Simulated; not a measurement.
The system is InCo3N.

```
In Co N
1.0
     3.82710    0.00000    0.00000
     0.00000    3.82710    0.00000
     0.00000    0.00000    3.82710
In Co N
1 3 1
Direct
  0.00000 0.00000 0.00000
  0.00000 0.50000 0.50000
  0.50000 0.00000 0.50000
  0.50000 0.50000 0.00000
  0.50000 0.50000 0.50000
```

The cell comes from a database or a generator and needn't be the stable form of this composition.

Base run:

| Property | Result |
| --- | --- |
| Program | unnamed code |
| Functional | PBE |
| Potentials or basis | built-in PAW |
| Cutoff | 420 eV (not typed: the program's choice for these potentials) |
| k mesh | 6 × 6 × 6 |
| Occupations | fermi-dirac, width 0.05 eV |
| Spin | collinear spin, ferromagnetic start |
| Starting moments | [0.0, 0.5, 0.5, 0.5, 0.0] μB |
| Fixed moment | 1.5 μB |

Its results: pressure 1.3 GPa; site moments In -0.02; Co +0.49; N +0.05 μB.

The run is repeated on the same cell with these changes: fixed moment from 1.5 μB to 6 μB; moments at the start from [0.0, 0.5, 0.5, 0.5, 0.0] to [0.0, 2.0, 2.0, 2.0, 0.0]. What comes out?

Pressure 21.1 GPa; site moments In +0.08; Co +1.73; N +0.29 μB.

Caveats: the total moment is fixed, so each spin has its own Fermi level; the thresholds are loose for stress.

Cost: of two timed runs behind this (PBE single point; inputs of 5 atoms), the shorter needed 4.8 s of wall time and the longer 5.3 s, on 2 threads of Intel Xeon Platinum 8259CL (Skylake/Cascade Lake). Launch command: `dft run input.yaml --threads 2 --pin off --max-ram 5632MiB --backend cpu --events-out ev --progress --plain --runs-dir out`. The hosts were shared, and the program was a development build.
